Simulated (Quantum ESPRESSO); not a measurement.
# Au (Fm-3m) in Quantum ESPRESSO: further runs

One crystal, Au, is run at these levels: LDA, PBE; tasks: energy-loss spectrum, phonons and electron-phonon coupling, phonons.

Program: Quantum ESPRESSO 7.5. These are calculated values, not measurements. Logs are shortened: lines on timing, memory, paths and dates and some standing lists are left out, and cuts for length are marked.

### 1 The crystal as given

It takes space group Fm-3m (No. 225, cubic). Conventional cell: a = 4.070 Å, b = 4.070 Å, c = 4.070 Å, α = 90.00°, β = 90.00°, γ = 90.00°. Around Au (site symmetry m-3m) lie 12 Au at 2.88 Å.

### 2 Energy-loss spectrum, LDA (volume scaled by 0.96)

The input, pw.in:

```
&CONTROL
  calculation = 'scf'
  prefix = 'pwscf'
  outdir = './tmp'
  pseudo_dir = './pseudo'
  tprnfor = .true.
  tstress = .true.
  disk_io = 'low'
/
&SYSTEM
  ibrav = 0
  celldm(1) = 8
  nat = 1
  ntyp = 1
  ecutwfc = 36
  ecutrho = 288
  nbnd = 11
  occupations = 'smearing'
  smearing = 'mv'
  degauss = 0.01999163
/
&ELECTRONS
  conv_thr = 2d-10
  electron_maxstep = 120
  mixing_beta = 0.5
  diago_david_ndim = 3
/
ATOMIC_SPECIES
Au   196.9666 au_lda_v1.uspp.F.UPF
CELL_PARAMETERS alat
  0.0000000000000   0.4742023529968   0.4742023529968
  0.4742023529968   0.0000000000000   0.4742023529968
  0.4742023529968   0.4742023529968   0.0000000000000
ATOMIC_POSITIONS crystal
Au     0.0000000000    0.0000000000    0.0000000000
K_POINTS automatic
10 10 10 1 1 1
```

The input, scf2.in:

```
&CONTROL
  calculation = 'scf'
  prefix = 'pwscf'
  outdir = './tmp'
  pseudo_dir = './pseudo'
  tprnfor = .true.
  tstress = .true.
  disk_io = 'low'
/
&SYSTEM
  ibrav = 0
  celldm(1) = 8
  nat = 1
  ntyp = 1
  ecutwfc = 36
  ecutrho = 288
  nbnd = 11
  occupations = 'smearing'
  smearing = 'mv'
  degauss = 0.01999163
/
&ELECTRONS
  conv_thr = 1d-11
  electron_maxstep = 120
  mixing_beta = 0.5
  diago_david_ndim = 3
  startingpot = 'file'
  startingwfc = 'file'
/
ATOMIC_SPECIES
Au   196.9666 au_lda_v1.uspp.F.UPF
CELL_PARAMETERS alat
  0.0000000000000   0.4742023529968   0.4742023529968
  0.4742023529968   0.0000000000000   0.4742023529968
  0.4742023529968   0.4742023529968   0.0000000000000
ATOMIC_POSITIONS crystal
Au     0.0000000000    0.0000000000    0.0000000000
K_POINTS automatic
10 10 10 1 1 1
```

The input, eels.in:

```
&LR_INPUT
  prefix = 'pwscf'
  outdir = './tmp'
  restart_step = 5000
  restart = .false.
/
&LR_CONTROL
  calculator = 'lanczos'
  approximation = 'TDDFT'
  q1 = 0.3890009162
  q2 = 0.3890009162
  q3 = 0.3890009162
  itermax = 400
/
```

The input, spectrum.in:

```
&LR_INPUT
  prefix = 'pwscf'
  outdir = './tmp'
  eels = .true.
  itermax0 = 400
  itermax = 20000
  extrapolation = 'osc'
  epsil = 0.03
  units = 1
  start = 0
  end = 40
  increment = 0.2
/
```

The input, spectrum_short.in:

```
&LR_INPUT
  prefix = 'pwscf'
  outdir = './tmp'
  eels = .true.
  itermax0 = 266
  itermax = 20000
  extrapolation = 'osc'
  epsil = 0.03
  units = 1
  start = 0
  end = 40
  increment = 0.2
/
```

Potentials or basis: GBRV 1.5 LDA.

Started as:

```
$ OMP_NUM_THREADS=1 pw.x -in pw.in > pw.out
$ OMP_NUM_THREADS=1 pw.x -in scf2.in > scf2.out
$ OMP_NUM_THREADS=1 turbo_eels.x -in eels.in > eels.out
$ OMP_NUM_THREADS=1 turbo_spectrum.x -in spectrum.in > spectrum.out
$ OMP_NUM_THREADS=1 turbo_spectrum.x -in spectrum_short.in > spectrum_short.out
```

pw.out:

```text
This program is part of the open-source Quantum ESPRESSO suite
     for quantum simulation of materials; please cite
[... 9 lines left out ...]
     --------------------
     sticks:   dense  smooth     PW     G-vecs:    dense   smooth      PW
     Sum         583     283    109                 9089     3143     725

     Using Slab Decomposition

     bravais-lattice index     =            0
     lattice parameter (alat)  =       8.0000  a.u.
     unit-cell volume          =     109.1921 (a.u.)^3
     number of atoms/cell      =            1
     number of atomic types    =            1
     number of electrons       =        11.00
     number of Kohn-Sham states=           11
     kinetic-energy cutoff     =      36.0000  Ry
     charge density cutoff     =     288.0000  Ry
     scf convergence threshold =      2.0E-10
     mixing beta               =       0.5000
     number of iterations used =            8  plain     mixing
     Exchange-correlation= SLA  PZ   NOGX NOGC
                           (   1   1   0   0   0   0   0)

     celldm(1)=   8.000000  celldm(2)=   0.000000  celldm(3)=   0.000000
     celldm(4)=   0.000000  celldm(5)=   0.000000  celldm(6)=   0.000000

     crystal axes: (cart. coord. in units of alat)
               a(1) = (   0.000000   0.474202   0.474202 )
               a(2) = (   0.474202   0.000000   0.474202 )
               a(3) = (   0.474202   0.474202   0.000000 )

     reciprocal axes: (cart. coord. in units 2 pi/alat)
               b(1) = ( -1.054402  1.054402  1.054402 )
               b(2) = (  1.054402 -1.054402  1.054402 )
               b(3) = (  1.054402  1.054402 -1.054402 )

     PseudoPot. # 1 for Au read from file:
     au_lda_v1.uspp.F.UPF
     Pseudo is Ultrasoft + core correction, Zval = 11.0
     Generated by new atomic code, or converted to UPF format
     Using radial grid of  985 points,  7 beta functions with:
                l(1) =   0
                l(2) =   0
                l(3) =   1
                l(4) =   1
                l(5) =   2
                l(6) =   2
                l(7) =   3
     Q(r) pseudized with  6 coefficients,  rinner =    1.900   1.900   1.900
                                                       1.900   1.900   1.900
                                                       1.900

     atomic species   valence    mass     pseudopotential
     Au               11.00   196.96660     Au( 1.00)

     48 Sym. Ops., with inversion, found

   Cartesian axes

     site n.     atom                  positions (alat units)
         1        Au     tau(   1) = (   0.0000000   0.0000000   0.0000000  )

     number of k points=   110  Marzari-Vanderbilt smearing, width (Ry)=  0.0200

     Number of k-points >= 100: set verbosity='high' to print them.

     Dense  grid:     9089 G-vectors     FFT dimensions: (  30,  30,  30)

     Smooth grid:     3143 G-vectors     FFT dimensions: (  24,  24,  24)

     Initial potential from superposition of free atoms

     starting charge      10.9999, renormalised to      11.0000
     Starting wfcs are    9 randomized atomic wfcs +    2 random wfcs

     Self-consistent Calculation

     iteration #  1     ecut=    36.00 Ry     beta= 0.50
     Davidson diagonalization with overlap
     ethr =  1.00E-02,  avg # of iterations =  4.7

     Threshold (ethr) on eigenvalues was too large:
     Diagonalizing with lowered threshold

     Davidson diagonalization with overlap
     ethr =  6.48E-04,  avg # of iterations =  1.2

     total energy              =    -114.89817601 Ry
     estimated scf accuracy    <       0.06991480 Ry

     iteration #  2     ecut=    36.00 Ry     beta= 0.50
     Davidson diagonalization with overlap
     ethr =  6.36E-04,  avg # of iterations =  2.1

     total energy              =    -114.91590716 Ry
     estimated scf accuracy    <       0.00488323 Ry

     iteration #  3     ecut=    36.00 Ry     beta= 0.50
     Davidson diagonalization with overlap
     ethr =  4.44E-05,  avg # of iterations =  5.0

     total energy              =    -114.91687511 Ry
     estimated scf accuracy    <       0.00032888 Ry

     iteration #  4     ecut=    36.00 Ry     beta= 0.50
     Davidson diagonalization with overlap
     c_bands:  1 eigenvalues not converged
     ethr =  2.99E-06,  avg # of iterations =  5.4

     total energy              =    -114.91689382 Ry
     estimated scf accuracy    <       0.00000098 Ry

     iteration #  5     ecut=    36.00 Ry     beta= 0.50
     Davidson diagonalization with overlap
     ethr =  8.91E-09,  avg # of iterations =  2.9

     total energy              =    -114.91689430 Ry
     estimated scf accuracy    <       0.00000033 Ry

     iteration #  6     ecut=    36.00 Ry     beta= 0.50
     Davidson diagonalization with overlap
     ethr =  3.01E-09,  avg # of iterations =  1.3

     total energy              =    -114.91689436 Ry
     estimated scf accuracy    <          1.2E-09 Ry

     iteration #  7     ecut=    36.00 Ry     beta= 0.50
     Davidson diagonalization with overlap
     ethr =  1.13E-11,  avg # of iterations =  3.4

     total energy              =    -114.91689436 Ry
     estimated scf accuracy    <          1.0E-09 Ry

     iteration #  8     ecut=    36.00 Ry     beta= 0.50
     Davidson diagonalization with overlap
     ethr =  9.29E-12,  avg # of iterations =  1.6

     End of self-consistent calculation

     Number of k-points >= 100: set verbosity='high' to print the bands.

     the Fermi energy is    16.4467 ev

!    total energy              =    -114.91689436 Ry
     estimated scf accuracy    <          3.9E-11 Ry
     smearing contrib. (-TS)   =       0.00006995 Ry
     internal energy E=F+TS    =    -114.91696431 Ry

     The total energy is F=E-TS. E is the sum of the following terms:
     one-electron contribution =      12.47172430 Ry
     hartree contribution      =       7.89207138 Ry
     xc contribution           =     -62.16214467 Ry
     ewald contribution        =     -73.11861533 Ry

     convergence has been achieved in   8 iterations

     Forces acting on atoms (cartesian axes, Ry/au):

     atom    1 type  1   force =     0.00000000    0.00000000    0.00000000

     Total force =     0.000000     Total SCF correction =     0.000000

     Computing stress (Cartesian axis) and pressure

          total   stress  (Ry/bohr**3)                   (kbar)     P=       46.41
   0.00031548   0.00000000   0.00000000           46.41        0.00        0.00
   0.00000000   0.00031548   0.00000000            0.00       46.41        0.00
   0.00000000   0.00000000   0.00031548            0.00        0.00       46.41

=------------------------------------------------------------------------------=
   JOB DONE.
=------------------------------------------------------------------------------=
```

It took 18 min on 1 thread of Arm Neoverse V2, shared host; peak memory 0.61 GiB.

The run converged, but some of its settings lie outside the range that counts as converged (typed here: diago_david_ndim = 3; ecut_scale = 0.8), so its numbers aren't taken as properties of the crystal.

What came out:

```yaml
Free_energy: -1563.5240 eV
Pressure: 4.6 GPa
Band_gap_on_the_k_mesh: none (metal or under the smearing width)
Peak_of_the_energy-loss_function: 36.8 eV
```

(Continued in part 2 of 5.)
